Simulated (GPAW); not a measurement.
# In (P6_3/mmc) in GPAW: a series of runs, part 2 of 2

GPAW 26.7.0. Earlier steps stand in the parts before.

## Step 4: Relaxation of cell and atoms, PBEsol, target pressure 5 GPa, at which the enthalpy is minimised

run.py

```python
from ase import Atoms
from ase.filters import FrechetCellFilter
from ase.io import write
from ase.optimize import BFGS
from ase.units import GPa
from gpaw import GPAW, PW, setup_paths

setup_paths.insert(0, '.')

atoms = Atoms(['In', 'In'],
              cell=[[3.335484782, 0.0, 0.0],
                    [-1.667742391, 2.8886145552, 0.0],
                    [0.0, 0.0, 5.50914292]],
              scaled_positions=[[0.6666666667, 0.3333333333, 0.75],
                                [0.3333333333, 0.6666666667, 0.25]],
              pbc=True)

calc = GPAW(mode=PW(600),
            xc='PBEsol',
            kpts={'size': (7, 7, 4), 'gamma': True},
            occupations={'name': 'fermi-dirac', 'width': 0.05},
            nbands=23,
            convergence={'density': 1e-05, 'forces': 0.0001},
            maxiter=150,
            txt='gpaw.txt')
atoms.calc = calc
opt = BFGS(FrechetCellFilter(atoms, scalar_pressure=5 * GPa), trajectory='relax.traj', logfile='-')
done = opt.run(fmax=0.02, steps=60)
calc.write('gs.gpw')
write('result.traj', atoms)
print('Converged:', done)
print('Cell:', atoms.cell.cellpar().round(4))
print('Volume:', round(atoms.get_volume(), 4))
print(atoms.get_scaled_positions().round(5))
```

Potentials or basis: PAW data sets generated in the run's folder for this functional, pw.

Started as:

```
> gpaw-setup -f PBEsol In
> OMP_NUM_THREADS=1 python run.py
```

gpaw.txt:

```text
__  _  _
 | _ |_)|_||  |
 |__||  | ||/\| - 26.7.0

Input parameters:
  mode=PW(ecut=600.0),
  convergence={'density': 1e-05, 'forces': 0.0001},
  kpts=MonkhorstPack(size=(7, 7, 4), gamma=True),
  maxiter=150,
  nbands=23,
  occupations=Occupations(name='fermi-dirac', width=0.05),
  xc=XC(name='PBEsol')

Diagonalizing LCAO Hamiltonian
Converting LCAO to pw mode

           In

        In

Atoms  # Å, Bohr magnetons
|   | symbol |         x |        y |        z |    initial magnetic moments |
|---|--------|-----------|----------|----------|-----------------------------|
| 0 |     In |  1.667742 | 0.962872 | 4.131857 | ( 0.0000,  0.0000,  0.0000) |
| 1 |     In | -0.000000 | 1.925743 | 1.377286 | ( 0.0000,  0.0000,  0.0000) |

Unit cell  # Å
| periodic |         x |        y |        z |  lengths |     angles |
|----------|-----------|----------|----------|----------|------------|
|      yes |  3.335485 | 0.000000 | 0.000000 | 3.335485 |  90.000000 |
|      yes | -1.667742 | 2.888615 | 0.000000 | 3.335485 |  90.000000 |
|      yes |  0.000000 | 0.000000 | 5.509143 | 5.509143 | 120.000000 |

Number of symmetries: 12
Symmetry operations  # r_c * U_cc + t_c -> r_c
|    | kind |            matrix            |
|----|------|------------------------------|
|  0 |  σ   |  1, 1, 0,  0,-1, 0,  0, 0, 1 |
|  1 |  S6  |  1, 1, 0, -1, 0, 0,  0, 0,-1 |
|  2 |  E   |  1, 0, 0,  0, 1, 0,  0, 0, 1 |
|  3 |  C2  |  1, 0, 0, -1,-1, 0,  0, 0,-1 |
|  4 |  C2  |  0, 1, 0,  1, 0, 0,  0, 0,-1 |
|  5 |  C3  |  0, 1, 0, -1,-1, 0,  0, 0, 1 |
|  6 |  S6  |  0,-1, 0,  1, 1, 0,  0, 0,-1 |
|  7 |  σ   |  0,-1, 0, -1, 0, 0,  0, 0, 1 |
|  8 |  σ   | -1, 0, 0,  1, 1, 0,  0, 0, 1 |
[... 169 lines left out ...]
No gap
No difference between direct/indirect transitions

Stress tensor  # eV/Ang^3
|         x |         y |        z |
|-----------|-----------|----------|
|  0.010619 | -0.000000 | 0.000000 |
| -0.000000 |  0.010619 | 0.000000 |
|  0.000000 |  0.000000 | 0.017288 |

Forces  # eV/Ang
|        x |        y |        z |
|----------|----------|----------|
| -0.00000 |  0.00000 |  0.00000 |  # In   0
|  0.00000 | -0.00000 | -0.00000 |  # In   1
[... 202 lines left out ...]
No gap
No difference between direct/indirect transitions

Stress tensor  # eV/Ang^3
|        x |         y |         z |
|----------|-----------|-----------|
| 0.004826 |  0.000000 |  0.000000 |
| 0.000000 |  0.004826 | -0.000000 |
| 0.000000 | -0.000000 |  0.011592 |

Forces  # eV/Ang
|        x |        y |        z |
|----------|----------|----------|
|  0.00000 |  0.00000 |  0.00001 |  # In   0
| -0.00000 | -0.00000 | -0.00001 |  # In   1
[... 423 lines left out ...]
Stress tensor  # eV/Ang^3
|         x |         y |         z |
|-----------|-----------|-----------|
| -0.029953 |  0.000000 |  0.000000 |
|  0.000000 | -0.029953 | -0.000000 |
|  0.000000 | -0.000000 | -0.027899 |

Forces  # eV/Ang
|       x |        y |        z |
|---------|----------|----------|
| 0.00000 |  0.00000 | -0.00001 |  # In   0
| 0.00000 | -0.00000 |  0.00001 |  # In   1

Interpolating wave functions to new cell

           In
[... 142 lines left out ...]
SCF iterations
|iter     | |      energy | eigst |  dens |force |
|---------|-|-------------|-------|-------|------|
|iter:   1| |   -6.333651 | -2.81 |       |      |
|iter:   2| |   -6.333435 | -5.28 | -2.64 |      |
|iter:   3| |   -6.332490c| -4.66 | -2.68 |      |
|iter:   4| |   -6.332500c| -5.59 | -3.37 |      |
|iter:   5| |   -6.332510c| -5.74 | -3.69 |      |
|iter:   6| |   -6.332510c| -8.05c| -4.77 |      |
|iter:   7| |   -6.332510c| -8.21c| -5.22c|      |
|iter:   8| |   -6.332510c| -9.60c| -5.87c|-3.57 |
|iter:   9| |   -6.332510c|-10.04c| -6.17c|-4.28c|

Converged in 9 steps
Energy contributions relative to reference atoms: (reference = -319805.218446)

Energy contributions:
  Kinetic:          26.991440
  Coulomb:         -23.429524
  Zero:              0.321689
  External:          0.000000
  Xc:              -10.212594
  Entropy:          -0.007043
  Spinorbit:         0.000000
  ----------------------------
  Free energy:      -6.336031
  Extrapolated:     -6.332510
[... 31 lines left out ...]
Stress tensor  # eV/Ang^3
|         x |         y |         z |
|-----------|-----------|-----------|
| -0.031659 |  0.000000 |  0.000000 |
|  0.000000 | -0.031659 |  0.000000 |
|  0.000000 |  0.000000 | -0.030203 |

Forces  # eV/Ang
|       x |        y |        z |
|---------|----------|----------|
| 0.00000 | -0.00000 |  0.00001 |  # In   0
| 0.00000 |  0.00000 | -0.00001 |  # In   1

Interpolating wave functions to new cell

           In

        In

Atoms  # Å, Bohr magnetons
|   | symbol |         x |        y |        z |    initial magnetic moments |
|---|--------|-----------|----------|----------|-----------------------------|
| 0 |     In |  1.598391 | 0.922831 | 3.926010 | ( 0.0000,  0.0000,  0.0000) |
| 1 |     In | -0.000000 | 1.845663 | 1.308669 | ( 0.0000,  0.0000,  0.0000) |

Unit cell  # Å
| periodic |         x |        y |         z |  lengths |     angles |
|----------|-----------|----------|-----------|----------|------------|
|      yes |  3.196782 | 0.000000 | -0.000000 | 3.196782 |  90.000000 |
|      yes | -1.598391 | 2.768494 |  0.000000 | 3.196782 |  90.000000 |
|      yes | -0.000000 | 0.000000 |  5.234680 | 5.234680 | 120.000000 |

Number of symmetries: 12
Symmetry operations  # r_c * U_cc + t_c -> r_c
|    | kind |            matrix            |
|----|------|------------------------------|
|  0 |  σ   |  1, 1, 0,  0,-1, 0,  0, 0, 1 |
|  1 |  S6  |  1, 1, 0, -1, 0, 0,  0, 0,-1 |
|  2 |  E   |  1, 0, 0,  0, 1, 0,  0, 0, 1 |
|  3 |  C2  |  1, 0, 0, -1,-1, 0,  0, 0,-1 |
|  4 |  C2  |  0, 1, 0,  1, 0, 0,  0, 0,-1 |
|  5 |  C3  |  0, 1, 0, -1,-1, 0,  0, 0, 1 |
|  6 |  S6  |  0,-1, 0,  1, 1, 0,  0, 0,-1 |
|  7 |  σ   |  0,-1, 0, -1, 0, 0,  0, 0, 1 |
|  8 |  σ   | -1, 0, 0,  1, 1, 0,  0, 0, 1 |
[... 176 lines left out ...]
Forces  # eV/Ang
|        x |        y |        z |
|----------|----------|----------|
| -0.00000 |  0.00000 | -0.00001 |  # In   0
|  0.00000 | -0.00000 |  0.00001 |  # In   1

# Writing to gs.gpw (mode='')
```

Results:

```
Free energy                                            : -6.3356 eV
Relaxed volume                                         : 23.16 Å³/atom
Relaxed cell                                           : a = 3.197 Å, b = 3.197 Å, c = 5.235 Å, α = 90.00°, β = 90.00°, γ = 120.00°
Space group after relaxing (to 0.05 Å)                 : P6_3/mmc (No. 194)
Energy change on relaxing (the enthalpy is what falls) : +21.4 meV/atom
Ionic steps                                            : 6
Pressure after relaxing                                : 5.0 GPa
Band gap on the k mesh                                 : none (metal or under the smearing width)
```

The path:
| step | energy change (eV) | largest force (eV/Å) | pressure (GPa) | volume (Å³) |
| --- | --- | --- | --- | --- |
| 1 | 0.0000 | 0.0000 | -2.06 | 53.08 |
| 2 | -0.0132 | 0.0000 | -1.13 | 51.77 |
| 3 | 0.0942 | 0.0000 | 7.26 | 44.99 |
| 4 | 0.0362 | 0.0000 | 4.69 | 46.54 |
| 5 | 0.0424 | 0.0000 | 4.99 | 46.34 |
| 6 | 0.0428 | 0.0000 | 5.01 | 46.33 |

Final structure:
```cif
data_structure
_symmetry_space_group_name_H-M 'P 1'
_symmetry_Int_Tables_number 1
_cell_length_a 3.1968
_cell_length_b 3.1968
_cell_length_c 5.2347
_cell_angle_alpha 90.000
_cell_angle_beta 90.000
_cell_angle_gamma 120.000
_cell_volume 46.33
loop_
_atom_site_label
_atom_site_type_symbol
_atom_site_fract_x
_atom_site_fract_y
_atom_site_fract_z
_atom_site_occupancy
In1 In 0.66667 0.33333 0.75000 1
In2 In 0.33333 0.66667 0.25000 1
```

Caveat: the real-space grid changes only in steps as the cell moves.

## Step 5: The runs side by side

| cell | target pressure | gap on the mesh (eV) | pressure (GPa) |
| --- | --- | --- | --- |
| relaxed | - | none | 0.0 |
| relaxed to 2 GPa | 2 GPa | none | 2.0 |
| relaxed to 5 GPa | 5 GPa | none | 5.0 |

Alike in all rows: task relaxation of cell and atoms; level PBEsol; potentials or basis PAW data sets generated in the run's folder for this functional, pw; no spin polarisation; k mesh 7 × 7 × 4; cutoff (eV) 600; smearing fermi-dirac 0.05 eV.

Caveats: the real-space grid changes only in steps as the cell moves.

Total energies depend on the potentials used, so only differences within one code and one set of settings carry meaning.
